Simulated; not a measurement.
The elements of this relaxed crystal are hidden behind letters.

```
lattice vectors (Å)
   3.9854    0.0000    0.0000
   0.0000    3.9854    0.0000
   0.0000    0.0000    4.2015
fractional positions
X 0.0000 0.0000 0.9863
Z 0.5000 0.5000 0.4691
Q 0.5000 0.5000 0.0378
Q 0.5000 0.0000 0.5174
Q 0.0000 0.5000 0.5174
```

Computed with DFT PBE, scalar-relativistic, plane waves, PAW. Cutoff 420 eV, Γ-centred 8×8×8 mesh (5-atom cell), Gaussian smearing of 0.02 eV, no spin polarisation.

```
Space group                              : P4mm (No. 99)
Conventional cell                        : a = 3.985 Å, c = 4.201 Å
Volume per atom                          : 13.35 Å³
Density                                  : 5.80 g/cm³
Formation energy                         : −3.102 eV/atom
Gap on the 8×8×8 mesh of the 5-atom cell : 1.84 eV
```

Energies are uncorrected and count from the elements' standard states at the same level.

Question: X is an s-block element of period 6, Z is a d-block element of period 4 and Q is a p-block element of period 2. Which elements are they?

Answer: X = Ba, Z = Ti, Q = O, so the formula is BaTiO3. Density times volume gives a mean mass of 5.80 × 13.35/1.6605 = 46.6 u per atom, and this set has 46.6 u. Around Ba lie 12 O at 2.80–2.99 Å and 8 Ti at 3.47–3.56 Å; around Ti lie 1 O at 1.81 Å, 4 O at 2.00 Å, 1 O at 2.39 Å and 8 Ba at 3.47–3.56 Å; O on a site of symmetry 4mm is surrounded by 1 Ti at 1.81 Å, 1 Ti at 2.39 Å, 4 Ba at 2.83 Å and 8 O at 2.83–2.96 Å; 1 more site not described. Other sets within the hints have nearly the same mass, so mass alone doesn't settle it; this one was computed.

Kohn–Sham gaps at this level usually fall short of measured ones. A later test with randomly moved atoms ended 3 meV/atom lower on a coarse mesh, in R3m at a loose tolerance, which is no clear verdict on its stability.

Wall-clock times with 5 atoms in the input, where recorded: PBE single point, 11 s; PBE cell relaxation, 3.1 min. They ran on one thread of Intel Xeon Platinum 8375C (Ice Lake). Launch command: `dft run input.yaml --threads 1 --pin off --max-ram 2560MiB --backend cpu --events-out ev --progress --plain --runs-dir out`. This isn't a like-for-like benchmark. The hosts were shared, so the times are rough. The program was a development build.
